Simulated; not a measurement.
# ThSb: levels along high-symmetry lines

```
CELL_PARAMETERS angstrom
0.00000 3.15900 3.15900
3.15900 0.00000 3.15900
3.15900 3.15900 0.00000
ATOMIC_POSITIONS crystal
Th 0.00000 0.00000 0.00000
Sb 0.50000 0.50000 0.50000
```

Atom numbers follow the list: Th1, Sb2.

The cell is COD entry 9008745, as deposited and not checked against the literature; nothing was relaxed.

These are results of DFT, PBE, all-electron LAPW, Dirac equation with spin-orbit coupling, not measurements.

Sampling and basis: a Γ-centred 10×10×10 k mesh, Fermi–Dirac smearing of 0.05 eV, basis error target 0.5 meV/atom, no spin polarisation.

Points in fractions of the reciprocal vectors of this cell: Γ (0, 0, 0), X (0.5, 0, 0.5), U (0.625, 0.25, 0.625), K (0.375, 0.375, 0.75), L (0.5, 0.5, 0.5), W (0.5, 0.25, 0.75). The path joins them by straight lines in the order Γ–X–U–K–Γ–L–W–X; legs that retrace an earlier one aren't tabulated. Energies are in eV from the Fermi level.

Problem. Metal or insulator at this level of theory?

Solution. No gap opens: metallic or semimetallic.

Problem. Tabulate bands 51 to 57, counted from the lowest band of the run, along the path.

Solution. 
```csv
k (1/Å),point,band 51,band 52,band 53,band 54,band 55,band 56,band 57
0.00,Γ,-1.00,-1.00,-0.15,-0.15,-0.15,-0.15,0.14
0.20,,-1.18,-1.18,-0.39,-0.39,0.23,0.23,0.40
0.40,,-1.33,-1.33,-0.92,-0.92,0.82,0.82,0.89
0.60,,-1.40,-1.40,-1.29,-1.29,1.12,1.12,1.15
0.80,,-1.69,-1.69,-1.17,-1.17,1.25,1.25,1.26
0.99,X,-1.73,-1.73,-1.09,-1.09,1.29,1.29,1.30
1.06,,-1.64,-1.64,-1.11,-1.11,1.29,1.29,1.29
1.14,,-1.64,-1.64,-1.10,-1.10,1.27,1.27,1.28
1.21,,-1.79,-1.79,-0.96,-0.96,1.25,1.25,1.26
1.28,,-2.01,-2.01,-0.73,-0.73,1.21,1.21,1.23
1.35,U,-2.24,-2.24,-0.43,-0.43,1.17,1.17,1.18
1.47,,-2.34,-2.34,-0.14,-0.14,1.00,1.00,1.24
1.59,,-2.38,-2.38,0.29,0.29,0.70,0.70,1.27
1.71,,-2.38,-2.38,0.29,0.29,0.70,0.70,1.27
1.83,,-2.34,-2.34,-0.14,-0.14,1.00,1.00,1.24
1.96,K,-2.24,-2.24,-0.43,-0.43,1.17,1.17,1.18
2.17,,-2.54,-2.54,0.61,0.61,0.94,0.94,0.95
2.38,,-2.37,-2.37,0.56,0.56,0.63,0.63,1.16
2.59,,-1.96,-1.96,0.17,0.17,0.29,0.29,0.90
2.80,,-1.39,-1.39,-0.08,-0.08,0.04,0.04,0.34
3.01,Γ,-1.00,-1.00,-0.15,-0.15,-0.15,-0.15,0.14
3.18,,-1.37,-1.37,-0.09,-0.09,0.02,0.02,0.21
3.35,,-1.99,-1.99,-0.04,-0.04,0.35,0.35,0.45
3.53,,-2.52,-2.52,0.14,0.14,0.75,0.75,0.81
3.70,,-2.87,-2.87,0.48,0.48,1.05,1.05,1.10
3.87,L,-2.98,-2.98,0.69,0.69,1.16,1.16,1.20
4.01,,-2.92,-2.92,0.67,0.67,1.09,1.09,1.17
4.15,,-2.76,-2.76,0.59,0.59,0.86,0.86,1.19
4.29,,-2.53,-2.53,0.52,0.52,0.60,0.60,1.24
4.43,,-2.35,-2.35,0.48,0.48,0.52,0.52,1.28
4.57,W,-2.29,-2.29,0.50,0.50,0.52,0.52,1.30
4.67,,-2.27,-2.27,0.09,0.09,0.85,0.85,1.30
4.77,,-2.20,-2.20,-0.35,-0.35,1.08,1.08,1.30
4.87,,-2.01,-2.01,-0.77,-0.77,1.21,1.21,1.30
4.97,,-1.70,-1.70,-1.07,-1.07,1.27,1.27,1.29
5.07,X,-1.73,-1.73,-1.09,-1.09,1.29,1.29,1.30
```

The run behind this (2 atoms in its input) took 2.2 min on one thread (processor not recorded). The program was a development build.
